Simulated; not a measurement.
# Relativity along a family in space group Fm-3m

All-electron LAPW with PBE. Each compound is solved scalar-relativistically and non-relativistic at one fixed cell (conventional cell and sites; prototypes and MP cells are computed structures that needn't be known phases). Gaps are the smallest over the k mesh and a high-symmetry path, and those under 0.4 eV may close elsewhere:

SnSb: a = 6.13 Å, b = 6.13 Å, c = 6.13 Å; Sn 4a (0.000 0.000 0.000), Sb 4b (0.500 0.000 0.000); 10×10×10 mesh, smearing 0.05 eV, COD 9008724, reported
LaSb: a = 6.49 Å, b = 6.49 Å, c = 6.49 Å; La 4a (0.000 0.000 0.000), Sb 4b (0.500 0.000 0.000); 10×10×10 mesh, smearing 0.05 eV, COD 1537613, reported
ThSb: a = 6.32 Å, b = 6.32 Å, c = 6.32 Å; Th 4a (0.000 0.000 0.000), Sb 4b (0.500 0.000 0.000); 10×10×10 mesh, smearing 0.05 eV, COD 9008745, reported

| compound | largest Z | P scalar (GPa) | P non-relativistic less P scalar (GPa) | gap scalar (eV) | gap non-relativistic (eV) |
| --- | --- | --- | --- | --- | --- |
| SnSb | 51 | 1.7 | ? | none | none |
| LaSb | 57 | 1.5 | ? | none | none |
| ThSb | 90 | 2.1 | ? | none | none |

Fill in "P non-relativistic less P scalar (GPa)" for the row "LaSb".

+1.91.

Fill in "P non-relativistic less P scalar (GPa)" for the row "ThSb".

+6.30.

Fill in "P non-relativistic less P scalar (GPa)" for the row "SnSb".

+0.07.

Run times: 6 timed runs behind this (inputs of 2 atoms) took 16 to 26 s of wall time each (median 22 s), on one thread (processor not recorded). The program was a development build.
